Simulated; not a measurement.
The system is SiTe2.

```
CELL_PARAMETERS angstrom
3.80047 0.00000 0.00000
-1.90024 3.29130 0.00000
0.00000 0.00000 7.07909
ATOMIC_POSITIONS crystal
Te 0.66667 0.33333 0.22659
Te 0.33333 0.66667 0.77341
Si 0.00000 0.00000 0.00000
```

The cell comes from a database or a generator and needn't be the stable form of this composition.

Base run:

| Item | Value |
| --- | --- |
| Program | unnamed code |
| Functional | PBEsol |
| Potentials or basis | built-in PAW |
| Cutoff | 420 eV (not typed: the program's choice for these potentials) |
| k mesh | 8 × 8 × 4 |
| Occupations | gaussian, width 0.02 eV |
| Spin | no spin polarisation |

Its results: band gap on the k mesh none (metal or under the smearing width); pressure -1.6 GPa; largest force 0.079 eV/Å.

Task: The run is repeated on the same cell with these changes: functional from PBEsol to PBE. What comes out?

Result: Band gap on the k mesh none (metal or under the smearing width); pressure 0.6 GPa; largest force 0.229 eV/Å.

PBE binds less tightly than PBEsol, so the same cell stands under more pressure.

Caveats: this functional lacks dispersion, which binds the layers, so the pressure and a relaxed spacing across them are unreliable; the PAW data sets come from PBE, with cores solved anew for the run's functional, which leaves a small shift of forces and pressure (some runs).

Wall-clock times with 3 atoms in the input: PBE single point, 2.5 s; PBEsol single point, 2.8 s. They ran on one thread of Intel Xeon at 2.3 GHz. Launch command: `dft run input.yaml --threads 1 --pin off --max-ram 3584MiB --backend cpu --events-out ev --progress --plain --runs-dir out`. This isn't a like-for-like benchmark. The hosts were shared with other jobs. The program was a development build.
